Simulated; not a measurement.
The system is ZrOs.

```
Os Zr
1.0
     3.26300    0.00000    0.00000
     0.00000    3.26300    0.00000
     0.00000    0.00000    3.26300
Os Zr
1 1
Direct
  0.00000 0.00000 0.00000
  0.50000 0.50000 0.50000
```

Base run:

* Program: an electronic-structure code
* Functional: PBEsol
* Potentials or basis: all-electron LAPW, scalar-relativistic
* Cutoff: 235 eV
* Density cutoff: 939 eV
* Basis error allowed: 0.001 eV/atom
* k mesh: 8 × 8 × 8
* Occupations: fermi-dirac, width 0.05 eV
* Spin: no spin polarisation

Its results: pressure -3.5 GPa.

Problem. The run is repeated on the same cell with these changes: functional from PBEsol to LDA. What comes out?

Solution. Pressure -7.8 GPa.

LDA binds more tightly than PBEsol, so the same cell stands under less pressure.

Not every run made on this cell is shown here.

Of two timed runs behind this (inputs of 2 atoms), the shorter needed 15 s of wall time and the longer 16 s, on one thread of Intel Xeon Platinum 8488C (Sapphire Rapids). The hosts were shared, and the program was a development build.
